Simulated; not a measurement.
## Se on an As site in GaAs, calculated

Level of theory: PBEsol, collinear spin where a state has unpaired electrons to hold, scalar-relativistic; plane waves to 420 eV (PAW set soft_2), k-mesh 2×2×2 shifted by half a step.

The relaxed host crystal (Kohn–Sham gap 0.43 eV over the whole zone):

```
Ga As
1.0
     0.00000    2.82893    2.82893
     2.82893    0.00000    2.82893
     2.82893    2.82893    0.00000
Ga As
1 1
Direct
  0.00000 0.00000 0.00000
  0.25000 0.25000 0.25000
```

Supercell of 32 atoms, rows of the matrix [[-1,-1,3],[-1,-1,-1],[3,-1,-1]] times the cell vectors; Se on an As site at (0.250, 0.250, 0.250) in fractions of the cell above. Atoms are relaxed at the host's cell; charged cells sit in a uniform background.

The defect was relaxed in the charges +1, 0. Distances from the Se atom (Å), by shell of the perfect crystal:

| shell | perfect crystal | state A | state B |
| --- | --- | --- | --- |
| 4 Ga | 2.45 | 2.54 | 2.55 |

| state | moment of the cell (μB) | moment on Se (μB) | gap of the cell on the mesh (eV) | carriers |
| --- | --- | --- | --- | --- |
| A | 0.44 | 0.00 | 0.00 | in a band of the host or near its edge |
| B | 0.00 | 0.00 | 1.78 | none in the bands |

On this mesh the host's own supercell has a gap of 2.03 eV.

**Question.** Which state has which charge?

**Answer.** A has charge 0; B has charge +1.

At charge 0 a carrier lies in a band of the host or at its edge (levels aligned by the semicore states), so it isn't shown to be bound to the defect (semilocal functionals spread carriers too far and can miss a bound one), and no level is taken from that state.

No formation energy is given for the neutral state, since the neutral cell holds a carrier in a band.

No transition between neighbouring charges can be given. At the conduction band bottom the charges +1 and 0 tie once band filling is counted. Lowest charge for a Fermi level at the valence band top: +1, at mid gap: +1 (among the charges +1, 0). With the Fermi level at the valence band top the state +1 costs -0.53 eV, and -0.32 eV with the Fermi level at mid gap, which lies 0.21 eV above the valence band top; atoms are taken from and to the elements' standard states, where compounds of them would form first, so a negative cost isn't reached.

Relaxed cell at charge +1:

```
GaAs Se_As charge 1
1.0
     5.6579    5.6579   -5.6579
    -5.6579   -5.6579   -5.6579
    -5.6579    5.6579    5.6579
Ga Se As
16 1 15
Direct
  0.2500 0.5000 0.2599
  0.5008 0.2503 0.2508
  0.7505 0.0005 0.2497
  0.7495 0.5000 0.7492
  0.9992 0.5000 0.4995
  0.2500 0.2492 0.4995
  0.4997 0.0005 0.5005
  0.7505 0.7497 0.5005
  0.0003 0.7508 0.2508
  0.5099 0.5000 0.0000
  0.7495 0.2492 0.0000
  0.9901 0.2401 0.7401
  0.2500 0.9995 0.7492
  0.5008 0.7508 0.7503
  0.9992 0.9995 0.0000
  0.2500 0.7599 0.0000
  0.2500 0.5000 0.0000
  0.4989 0.2481 0.0000
  0.7500 0.0000 0.0000
  0.7500 0.5000 0.5000
  0.9981 0.5000 0.2489
  0.2500 0.2481 0.2489
  0.5019 0.0008 0.2519
  0.7508 0.7519 0.2519
  0.9981 0.7489 0.0000
  0.4989 0.5000 0.7481
  0.7492 0.2511 0.7511
  0.0011 0.2511 0.4992
  0.2500 0.0000 0.5000
  0.5019 0.7519 0.5008
  0.0011 0.9992 0.7511
  0.2500 0.7489 0.7481
```

Caveats: semilocal functionals make gaps too small, which shifts levels too; small supercell, so energies and levels can be off by tenths of an eV; the atoms kept the symmetry of the start, so a distorted state could lie lower; the program doubts the potential alignment, as is usual in cells this small.

Cost: 6 of the runs behind this took 1.4 s to 1.9 min of wall time each (median 10 s), on 8 threads of Arm Neoverse V2. For example: PBEsol cell relaxation (2 atoms), 2.5 s; PBEsol phonon run, 7.7 s; PBEsol single point (32 atoms), 12 s; PBEsol relaxation (2 runs, 32 atoms), 28 s to 1.9 min each. Launch command: `dft run input.yaml --threads 8 --pin off --max-ram 16384MiB --backend cpu --events-out ev --progress --plain --runs-dir out`. This isn't a like-for-like benchmark. The machines were shared, and the program was a development build.
